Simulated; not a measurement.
A plane-wave DFT run (scalar-relativistic PAW potentials unless the input names others): input and command.

```yaml
crystal:
  lattice:
    - [0.0, 1.7817341148, 1.7817341148]
    - [1.7817341148, 0.0, 1.7817341148]
    - [1.7817341148, 1.7817341148, 0.0]
  atoms:
    - { symbol: C, position: [0.5, 0.5, 0.5] }
    - { symbol: C, position: [0.75, 0.75, 0.75] }
basis:
  ecutwfc: "520 ev"
kpoints:
  mp_grid: { grid: [12, 12, 12] }
hamiltonian:
  xc: pbe
scf:
  occupations: { method: fixed }
  max_iter: 50
output:
  forces: true
  eigenvalues: true
  stress: true
```

```bash
dft run input.yaml --threads 1 --pin off --max-ram 3072MiB --backend cpu --events-out ev --progress --plain --runs-dir out
```

Question: Will this input run?

Answer: The program refuses it, because of a cutoff in the wrong unit (basis.ecutwfc: 420 → "520 ev"). With the sound run's settings it is accepted.

Abridged log:
```
Error: YAML parse error: error: line 10 column 12: unknown unit factor `ev` — a unit is read by its exact case: `eV` is a unit here, `ev` is not
  --> <input>:10:12
   |
 8 |     - { symbol: C, position: [0.75, 0.75, 0.75] }
 9 | basis:
10 |   ecutwfc: "520 ev"
   |            ^ unknown unit factor `ev` — a unit is read by its exact case: `eV` is a unit here, `ev` is not
11 | kpoints:
12 |   mp_grid: { grid: [12, 12, 12] }
   |
```